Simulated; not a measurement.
# Ba: how the settings move a single-point run

Aim: see which settings change the result for Ba, by how much, and at what cost.

Computed with an electronic-structure code (reference: DFT, r2SCAN, all-electron LAPW, scalar-relativistic, unless a step's input says otherwise).

## 1. The starting structure

Symmetry: Cmcm, No. 63, orthorhombic system. The conventional cell has a = 4.672 Å, b = 8.102 Å, c = 7.367 Å, α = 90.00°, β = 90.00°, γ = 90.00°.

Structure file:

```xyz
2
Lattice="2.3360 -4.0509 0.0000 2.3360 4.0509 0.0000 0.0000 0.0000 7.3669" Properties=species:S:1:pos:R:3 pbc="T T T"
Ba    2.3360   -1.3538    1.8417
Ba    2.3360    1.3538    5.5252
```

## 2. The reference run

Input file input.yaml:

```yaml
crystal:
  lattice:
    - [2.3359782979, -4.0508799722, 0.0]
    - [2.3359782979, 4.0508799722, 0.0]
    - [0.0, 0.0, 7.3669077269]
  atoms:
    - { symbol: Ba, position: [0.66709336, 0.33290664, 0.25] }
    - { symbol: Ba, position: [0.33290664, 0.66709336, 0.75] }
kpoints:
  mp_grid: { grid: [9, 9, 5] }
scf:
  occupations: { method: fermi_dirac, width: 0.05 }
hamiltonian:
  xc: r2scan
  pseudopotentials: { kind: all_electron, lapw: { basis_error: 0.0005 } }
output:
  forces: true
  stress: true
  eigenvalues: true
```

On the command line:

```
$ dft run input.yaml --threads 1 --pin off --max-ram 2048MiB --backend cpu --events-out ev --progress --plain --runs-dir out
```

The main lines of its log:

```text
[...]
Basis set: ecut = 71.30237794540093 eV, 185 PW (Γ), exchange–correlation at level 3
[...]
k-points: 75 of 405
[...]
SCF iter   1: F=—  HF=-442800.911746 eV  |F-HF|=—  |Δ(HF+E_count)|=         —  Δρ=2.21e-3  dr2=1.97e-2  dr2_τ=3.68e-3  ethr=4.94e-5  ⟨swp⟩=5.3  Hψ=13312  notcnv=0
preconditioner: auto → Kerker (q_TF=auto, 2.216 Å⁻¹)  [metal: Δε(μ)=0.013 eV  Ē_g=1.817 eV  σ=0.050 eV  W_gap=0.06  n_scr=22 (ndim 8)  ℏωp=6.3 eV  f_vac=0.000  D(μ)=3.34/eV (n_scr^D=22)]
SCF iter   2: F=—  HF=-442800.991394 eV  |F-HF|=—  |Δ(HF+E_count)|=   7.96e-2  Δρ=2.01e-3  dr2=1.69e-2  dr2_τ=2.88e-3  ethr=4.92e-5  ⟨swp⟩=2.9  Hψ=6138  notcnv=0
[...]
SCF iter   7: F=—  HF=-442801.030163 eV  |F-HF|=—  |Δ(HF+E_count)|=   1.74e-6  Δρ=1.15e-5  dr2=4.41e-7  dr2_τ=3.15e-8  ethr=2.66e-8  ⟨swp⟩=2.7  Hψ=5997  notcnv=0
SCF iter   8: F=-442801.030164 eV  HF=-442801.030164 eV  |F-HF|=1.15e-8  |Δ(HF+E_count)|=   3.52e-7  Δρ=4.70e-6  dr2=6.45e-8  dr2_τ=1.23e-8  ethr=1.10e-9  ⟨swp⟩=3.0  Hψ=6163  notcnv=0
[...]
SCF converged after 8 iterations
Free energy (F): -442801.030164 eV
[...]
E sigma→0 (E₀):  -442801.015565 eV
[...]
Fermi energy:    6.889540 eV
[...]
  P = ⅓ Tr σ = -0.3542 GPa (-3.542 kbar)
[...]
```

It took 14 s on 1 thread, shared host.

## 3. Changed: occupations.method methfessel_paxton, occupations.width 0.2

Changes to input.yaml since step 2:

```diff
@@ -11,3 +11,3 @@
 scf:
-  occupations: { method: fermi_dirac, width: 0.05 }
+  occupations: { method: methfessel_paxton, width: 0.2 }
 hamiltonian:
```

On the command line:

```
$ dft run input.yaml --threads 1 --pin off --max-ram 2048MiB --backend cpu --events-out ev --progress --plain --runs-dir out
```

The program printed, shortened:

```text
LAPW: plane waves up to 4.326 Å⁻¹, error target 5.0e-4 eV per atom; small_component_spin mean_spin; Ba in spheres of 2.282 Å, 20 of its electrons in bands, Dirac shells []
[...]
Pseudopotentials: kind: all_electron
Pseudopotential: Ba, LAPW, valence charge 20, Koelling and Harmon's equation, gaussian nucleus
Functional definition: r2SCAN
[...]
Crystal: 2 atoms, lattice volume = 139.423 Å³
Basis set: ecut = 71.30237794540093 eV, 185 PW (Γ), exchange–correlation at level 3
Bands: 24, of which v1, the nominal top of the filled ones, is band 20 counted from 1 (19 counted from 0)
Symmetry: 8 space group operations
Space group: Cmcm (ITA 63), of the structure as read, at distance tolerance 5.2e-5 Å
k-points: 75 of 405
[...]
SCF iter   1: F=—  HF=-442800.897312 eV  |F-HF|=—  |Δ(HF+E_count)|=         —  Δρ=2.29e-3  dr2=2.15e-2  dr2_τ=3.72e-3  ethr=5.40e-5  ⟨swp⟩=5.3  Hψ=13289  notcnv=0
[...]
the basis was enlarged: its passes take 5.2 MiB over the memory plan, 1 of 1 planned eigensolver slots
[...]
SCF iter   8: F=-442801.014902 eV  HF=-442801.014902 eV  |F-HF|=1.40e-8  |Δ(HF+E_count)|=   3.52e-7  S|Δr|=    0.00e0  Δρ=4.95e-6  dr2=7.33e-8  dr2_τ=9.83e-9  ethr=1.17e-9  ⟨swp⟩=3.0  Hψ=6207  notcnv=0
[...]
SCF converged after 8 iterations
Stability not checked: this state was not tested for a lower state beside it, because cold or Methfessel-Paxton smearing, or corrected tetrahedra, fill the levels in a way that the test cannot read (fill_not_monotonic; see scf.lower_state_search)
Free energy (F): -442801.014902 eV
[...]
E sigma→0 (E₀):  -442801.015357 eV
Entropy (-TS):   0.001822 eV (0.911 meV/atom)
Fermi energy:    6.893731 eV
Step filling:    the computed levels leave a gap of 0.0005 eV = 0.0 smearing widths at the electron count; against every level under it full and every level over it empty, smearing changes F+E_penalty+E_count by +1.557 meV and its σ→0 estimate by +1.101 meV
[...]
--- Forces (eV/Å), atoms counted from 1 ---
  atom   1  Ba     0.00000000     0.00187262     0.00000000
  atom   2  Ba     0.00000000    -0.00187262     0.00000000
[...]
--- Stress (GPa, compression-positive) ---
       -0.637206       0.000000       0.000000
        0.000000      -0.664586       0.000000
        0.000000       0.000000       0.196464
  P = ⅓ Tr σ = -0.3684 GPa (-3.684 kbar)
--- Band table (eV; the first three rows and the last of 75) ---
  k-point 0: bands = ["-79.8002", "-79.8002", "-79.8002", "-79.8002", "-79.7987", "-79.7987", "-79.7975", "-79.7974", "-79.7973", "-79.7973", "-23.2122", "-23.1795", "-8.1753", "-7.8669", "-7.8659", "-7.8123", "-7.8122", "-7.8036", "4.0165", "6.0189", "7.7532", "8.6997", "8.7078", "8.9439"]
[...]
```

Run time: 14 s. Hardware: 1 thread, shared host.

Changing the smearing hardly moves the energy: +0.1 meV/atom.

## 4. All runs together

```tsv
run	ending	energy change	pressure (GPa)	gap (eV)	force (eV/Å)	cycles	time
reference	converged	0	-0.4	0.00	0.00	8	14 s
1: occupations.method methfessel_paxton, occupations.width 0.2	converged	+0.1 meV/atom (σ→0)	-0.4	0.00	0.00	8	14 s
```

Residual by cycle in the longest SCF loop of each run; runs are numbered as in the table. The quantity is the density residual dr2, in eV.

```tsv
cycle	reference	run 1
1	0.0197	0.0215
2	0.0169	0.0183
3	0.00871	0.00934
4	8.3e-4	8.1e-4
5	6.6e-5	6.9e-5
6	1.1e-5	1.1e-5
7	4.4e-7	4.7e-7
8	6.5e-8	7.3e-8
```

**Reading.** Changing the smearing hardly moves the energy: +0.1 meV/atom.
